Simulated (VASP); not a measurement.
YB6:

```
Y B
1.0
     4.11300    0.00000    0.00000
     0.00000    4.11300    0.00000
     0.00000    0.00000    4.11300
Y B
1 6
Direct
  0.00000 0.00000 0.00000
  0.20700 0.50000 0.50000
  0.50000 0.20700 0.50000
  0.79300 0.50000 0.50000
  0.50000 0.79300 0.50000
  0.50000 0.50000 0.20700
  0.50000 0.50000 0.79300
```

| Item | Value |
| --- | --- |
| Program | VASP 6.6.1 |
| Task | relaxation of cell and atoms |
| Functional | PBEsol |
| Potentials or basis | VASP PAW PBE potentials, release 64 (Y_sv, B) |
| Cutoff | 600 eV |
| k mesh | 10 × 10 × 10 |
| Occupations | gaussian, width 0.1 eV |
| Spin | no spin polarisation |

At the start: pressure -1.7 GPa; volume 9.94 Å³/atom.

Problem. How do energy, volume and symmetry change on relaxing?

Solution. Over 10 steps the energy falls by 35.1 meV/atom and the volume is 9.68 Å³/atom (-2.6 %); space group Pm-3m (No. 221, to 0.05 Å).

The path:
| step | energy change (eV) | largest force (eV/Å) | pressure (GPa) | volume (Å³) |
| --- | --- | --- | --- | --- |
| 1 | 0.0000 | 2.2329 | -1.73 | 69.58 |
| 2 | 1.0160 | 5.9329 | -0.07 | 68.51 |
| 3 | -0.2282 | 0.0619 | -3.72 | 69.24 |
| 4 | -0.2282 | 0.0138 | -3.70 | 69.24 |
| 5 | -0.2434 | 0.0365 | 1.30 | 67.26 |
| 6 | -0.2455 | 0.0295 | -0.02 | 67.76 |
| 7 | -0.2455 | 0.0291 | -0.10 | 67.79 |
| 8 | -0.2454 | 0.0596 | -0.02 | 67.79 |
| 9 | -0.2455 | 0.0001 | -0.07 | 67.79 |
| 10 | -0.2455 | 0.0004 | 0.01 | 67.76 |

Final structure:
```
Y B
1.0
     4.07684    0.00000    0.00000
     0.00000    4.07684    0.00000
     0.00000    0.00000    4.07684
Y B
1 6
Direct
  0.00000 0.00000 0.00000
  0.19871 0.50000 0.50000
  0.50000 0.19871 0.50000
  0.80129 0.50000 0.50000
  0.50000 0.80129 0.50000
  0.50000 0.50000 0.19871
  0.50000 0.50000 0.80129
```

Caveat: the PAW data sets were made with another functional, which shifts forces and pressure a little.

The PBEsol cell relaxation behind this (7 atoms in its input) took 7.9 min (wall time) on one MPI rank of Intel Xeon Platinum 8488C (Sapphire Rapids). Launch command: `mpirun -np 1 vasp_std > vasp.out`. The host was shared with other jobs.
